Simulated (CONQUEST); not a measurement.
Crystal: SnPd2.

```
CELL_PARAMETERS angstrom
4.36725 0.00000 0.00000
0.00000 5.67275 0.00000
0.00000 0.00000 8.16829
ATOMIC_POSITIONS crystal
Sn 0.25000 0.70341 0.61271
Sn 0.75000 0.29659 0.38729
Sn 0.25000 0.20341 0.88729
Sn 0.75000 0.79659 0.11271
Pd 0.25000 0.17319 0.55896
Pd 0.75000 0.82681 0.44104
Pd 0.25000 0.67319 0.94104
Pd 0.75000 0.32681 0.05896
Pd 0.25000 0.04943 0.20807
Pd 0.75000 0.95057 0.79193
Pd 0.25000 0.54943 0.29193
Pd 0.75000 0.45057 0.70807
```

The cell comes from a database or a generator and needn't be the stable form of this composition.

```yaml
Program: CONQUEST 1.3
Task: single point
Functional: PBE
Potentials_or_basis: PseudoDojo NC PBE, DZP, grid cutoff 120 Ha
k_mesh: 5 × 4 × 3
Occupations: fermi-dirac, width 0.05 eV
Spin: no spin polarisation
```

On this cell: pressure 5.9 GPa; largest force 0.220 eV/Å; band gap on the k mesh none (metal or under the smearing width).

The same run follows on a disturbed copy (atoms moved at random, drawn with an rms of 0.05 Å):

```
Sn Pd
1.0
     4.36725    0.00000    0.00000
     0.00000    5.67275    0.00000
     0.00000    0.00000    8.16829
Sn Pd
4 8
Direct
  0.25321 0.71063 0.61189
  0.75300 0.28437 0.38587
  0.24834 0.19326 0.89123
  0.76010 0.79790 0.11083
  0.26002 0.16842 0.55491
  0.74413 0.81545 0.43829
  0.25445 0.67207 0.94241
  0.75587 0.33372 0.06023
  0.25554 0.05066 0.20979
  0.74158 0.95040 0.79508
  0.24528 0.54821 0.29010
  0.74291 0.45024 0.71631
```

Problem. What does the disturbed cell give?

Solution. The energy (extrapolated to zero smearing) moves by +8.6 meV/atom; pressure 6.1 GPa; largest force 0.810 eV/Å; band gap on the k mesh none (metal or under the smearing width).

Forces in eV/Å, atoms in the order of the input:
```
Sn  -0.490 -0.614  0.199
Sn   0.086  0.372  0.230
Sn   0.020  0.514 -0.230
Sn  -0.289  0.010  0.140
Pd  -0.323  0.360  0.399
Pd   0.301  0.036  0.097
Pd   0.035 -0.205 -0.183
Pd  -0.145 -0.184 -0.048
Pd   0.081 -0.142  0.173
Pd   0.286 -0.084 -0.490
Pd   0.133 -0.041 -0.049
Pd   0.268 -0.012 -0.231
```

Stress tensor (GPa, compression positive):
```
 6.19  0.16 -0.72
 0.16  5.87 -0.28
-0.72 -0.28  6.16
```

Caveats: the basis of atomic orbitals isn't converged, which shifts pressures, moduli and gaps.

Of two timed runs behind this (PBE single point), the shorter took 3.6 min of wall time and the longer 4.7 min, on one thread of Intel Xeon Platinum 8488C (Sapphire Rapids). Launch command: `OMP_NUM_THREADS=1 Conquest`. The hosts were shared with other jobs, which can slow a run.
